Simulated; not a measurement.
HgSe, DFT, PBE, all-electron LAPW, scalar-relativistic, run on 1 thread of Intel(R) Xeon(R) 6975P-C (Granite Rapids) on a shared host.

The cell is COD entry 1538962, as deposited and not checked against the literature; nothing was relaxed. The listed cell was then made from it by scaling, straining or moving an atom.

Command: `dft run input.yaml --threads 1 --pin off --max-ram 3072MiB --backend cpu --events-out ev --progress --plain --runs-dir out`

```yaml
crystal:
  lattice:
    - [0.0, 3.09672, 3.036]
    - [3.09672, 0.0, 3.036]
    - [3.09672, 3.09672, 0.0]
  atoms:
    - { symbol: Hg, position: [0.0, 0.0, 0.0] }
    - { symbol: Se, position: [0.75, 0.75, 0.75] }
kpoints:
  mp_grid: { grid: [8, 8, 8] }
  band_path:
    path:
      - [0.0, 0.0, 0.0]
      - [0.0, 0.5, 0.5]
      - [0.25, 0.75, 0.5]
      - [0.0, 0.5, 0.0]
      - [0.0, 0.0, 0.0]
      - [0.5, 0.5, 0.0]
      - [0.38005, 0.61995, 0.0]
      - [-0.38005, 0.38005, 0.0]
      - [0.0, 0.0, 0.0]
    npoints: 5
scf:
  occupations: { method: fermi_dirac, width: 0.01 }
hamiltonian:
  xc: pbe
  pseudopotentials: { kind: all_electron, lapw: { basis_error: 0.0005 } }
output:
  forces: true
  stress: true
  eigenvalues: true
```

Question: How large is the problem that the program sets up?

Answer: 59 irreducible k-points, 637 plane waves at Γ, 41 bands.

Question: About how long does it take, and how much memory does it use?

Answer: 34 s of wall time for 7 SCF iterations, with a peak of 0.47 GiB. Times on shared machines scatter by tens of per cent.
